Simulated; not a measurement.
Level of theory: DFT PBE, scalar-relativistic, plane waves, PAW. All cells share a 420 eV cutoff and Γ-centred k meshes spaced at most about 0.3 Å⁻¹ (about 0.25 or finer for metals, 2π included). No spin polarisation.

Temperature and zero-point effects are left out.

Two relaxed structures of LuHg:

A.

```
CELL_PARAMETERS angstrom
3.63179 0.00000 0.00000
-1.81590 3.14523 0.00000
0.00000 0.00000 4.61363
ATOMIC_POSITIONS crystal
Lu 0.00000 0.00000 0.50000
Hg 0.66667 0.33333 0.00000
```

B.

```
CELL_PARAMETERS angstrom
3.65365 0.00000 0.00000
0.00000 3.65365 0.00000
0.00000 0.00000 3.65365
ATOMIC_POSITIONS crystal
Lu 0.50000 0.50000 0.50000
Hg 0.00000 0.00000 0.00000
```

**Question.** Which would you expect to be lower, and how large is the difference?

**Answer.** B is lower, by 186 meV/atom. A has the tungsten carbide type, space group P-6m2 (No. 187), 26.4 Å³/atom and no gap on its mesh; B has the caesium chloride type, space group Pm-3m (No. 221), 24.4 Å³/atom and no gap. Counting all near atoms (those within 1.25 times the shortest distance at each site; a plus sign parts nearer from farther groups), A has Lu 6+6, Hg 6+6 and B has Lu 8+6, Hg 8+6. The denser one is the lower, and pressure would at first widen the difference. Origin: A, invented; B, reached from a Materials Project cell.

These runs have no spin–orbit coupling, which can matter for Hg. Cells relaxed within their symmetry can be saddle points.
